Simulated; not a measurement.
The system is FeNi (Tetrataenite).

```
Ni Fe
1.0
     2.53300    0.00000    0.00000
     0.00000    2.53300    0.00000
     0.00000    0.00000    3.58200
Ni Fe
1 1
Direct
  0.50000 0.50000 0.50000
  0.00000 0.00000 0.00000
```

Base run:

| Quantity | Value |
| --- | --- |
| Program | unnamed code |
| Functional | LDA |
| Potentials or basis | all-electron LAPW, scalar-relativistic |
| Cutoff | 298 eV (chosen from the basis error) |
| Basis error allowed | 0.001 eV/atom |
| k mesh | 10 × 10 × 8 |
| Occupations | fermi-dirac, width 0.05 eV |
| Spin | collinear spin, ferromagnetic start |
| Starting moments | [1.0, 3.0] μB |

Its results: pressure -19.2 GPa; net moment 3.27 μB per cell; site moments Ni +0.66; Fe +2.66 μB.

Task: The run is repeated on the same cell with these changes: functional from LDA to PBEsol. What comes out?

Result: Pressure -11.6 GPa; net moment 3.31 μB per cell; site moments Ni +0.66; Fe +2.71 μB.

PBEsol binds less tightly than LDA, so the same cell stands under more pressure.

Wall time of the runs with 2 atoms in the input: LDA band structure, 33 s; PBEsol band structure, 34 s. They ran on 2 threads of Arm Neoverse V2. The times give a sense of scale, and aren't a controlled comparison. The hosts were shared with other jobs. The program was a development build.
